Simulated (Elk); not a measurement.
Crystal: InP.

```
In P
1.0
     0.00000    2.93050    2.93050
     2.93050    0.00000    2.93050
     2.93050    2.93050    0.00000
In P
1 1
Direct
  0.00000 0.00000 0.00000
  0.75000 0.75000 0.75000
```

Base run:

```yaml
Program: Elk 11.2.3 (patched build)
Functional: PBE
Potentials_or_basis: APW+lo converged
rgkmax: 10
k_mesh: 8 × 8 × 8
Occupations: fermi-dirac, width 0.05 eV
Spin: no spin polarisation
```

Its results: band gap on the k mesh 0.71 eV, direct.

**Question.** The run is repeated on the same cell with these changes: functional from PBE to PBEsol; muffin-tin radii from P 2.06, In 2.43 bohr to In 2.43, P 2.06 bohr. What comes out?

**Answer.** Band gap on the k mesh 0.61 eV, direct.

Caveats: spin-orbit coupling is left out, which moves the levels of the heavy elements.

A k mesh can miss the band edges.

Not every run made on this cell is shown here.

Timing: of two timed runs behind this (inputs of 2 atoms), the shorter took 61 s of wall time and the longer 73 s, on 4 threads of Intel Xeon 6975P-C (Granite Rapids) or Intel Xeon Platinum 8488C (Sapphire Rapids). The hosts were shared, so the times are rough.
